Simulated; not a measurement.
NF3 on a (100) slab of Si3N4 (P6_3/m (No. 176)), 10 planes, outer planes Si (top) and Si (bottom), its top face closed with F (H on the anions), its bottom face closed with F (H on the anions), 1 a cell of 44.4 Å², relaxed and still whole (its atoms last):

```
CELL_PARAMETERS angstrom
5.82274 0.00000 0.00000
0.00000 7.61868 0.00000
0.00000 0.00000 28.73422
ATOMIC_POSITIONS crystal
Si 0.12554 0.47095 0.33449
Si 0.62554 0.47095 0.33449
N 0.37554 0.00000 0.35122
N 0.87554 0.00000 0.35122
N 0.37554 0.36491 0.35200
N 0.87554 0.36491 0.35200
N 0.12554 0.67991 0.35886
N 0.62554 0.67991 0.35886
Si 0.37554 0.79014 0.37445
Si 0.87554 0.79014 0.37445
Si 0.37554 0.18080 0.38780
Si 0.87554 0.18080 0.38780
N 0.12554 0.18500 0.42090
N 0.62554 0.18500 0.42090
N 0.37544 0.81429 0.43452
N 0.87548 0.81456 0.43453
Si 0.12549 0.82401 0.46786
Si 0.62548 0.82400 0.46785
Si 0.12554 0.21561 0.48102
Si 0.62561 0.21561 0.48102
N 0.37557 0.32701 0.49693
N 0.87558 0.32720 0.49695
N 0.12554 0.64301 0.50530
N 0.62545 0.64298 0.50526
N 0.12553 0.00657 0.50265
N 0.62590 0.00654 0.50265
Si 0.37553 0.53529 0.52041
Si 0.87547 0.53543 0.52050
F 0.12556 0.48925 0.27897
F 0.62554 0.48926 0.27897
H 0.37666 0.01864 0.31630
H 0.87662 0.01864 0.31630
H 0.12802 0.98716 0.53761
H 0.62105 0.98699 0.53759
F 0.37562 0.51277 0.57603
F 0.87518 0.51375 0.57611
F 0.37878 0.93396 0.60299
N 0.36077 0.82993 0.64433
F 0.36556 0.95918 0.67858
F 0.13074 0.78423 0.64349
```

Method: DFT PBE+D3(BJ), scalar-relativistic, plane waves, PAW. Plane waves to 420 eV, a k mesh through Γ of 3×2×1 on the computed 40-atom cell and Gaussian smearing (0.05 eV); no spin polarisation. A dipole correction removes the field between periodic images along c.

It binds with 0.17 eV a molecule against the clean slab and the free molecule (no zero-point or thermal terms); its shortest contact is F–H 2.38 Å. Take first-order desorption with no barrier to adsorption, no reaction on the face and an assumed prefactor of 10^13 s⁻¹.

Problem. How long does a molecule stay at 300 K?

Solution. τ = ν⁻¹·exp(E/k_BT) with k_BT = 0.0259 eV: E/k_BT = 6.6, so τ ≈ 7×10^-11 s. At about one hit a site a second (10⁻⁶ mbar) the coverage is near τ × 1 s⁻¹, so a layer needs more than atmospheric pressure.

Problem. Where does its peak lie in a desorption experiment heated at 2 K/s?

Solution. The peak obeys E/(k_B·T_p²) = (ν/β)·exp(−E/k_BT_p). Solving gives T_p ≈ 66 K (E/k_BT_p = 30.0). An error of 0.1 eV in E moves it by about 39 K, and larger molecules have larger prefactors, which lowers it.

Problem. Is this physisorption or chemisorption?

Solution. The tightest contact, F–Si 3.85 Å, is 2.29 times the sum of covalent radii, and deformation and lateral interaction add up to +0.01 eV; about 0.01 e cross the plane between them. This is physisorption.

Wall-clock times, where recorded: PBE+D3(BJ) single point (3 runs, 4 to 40 atoms), 2 to 15 s each; PBE+D3(BJ) cell relaxation (14 atoms), 19 s; PBE+D3(BJ) relaxation (4 runs, 4 to 40 atoms), 12 s to 10 min each. They ran on 4 threads of Intel Xeon 6975P-C (Granite Rapids). Launch command of the longest: `dft run input.yaml --threads 4 --pin off --max-ram 10240MiB --backend cpu --events-out ev --progress --plain --runs-dir out`. This isn't a like-for-like benchmark. The hosts were shared, so the times are rough. The program was a development build.
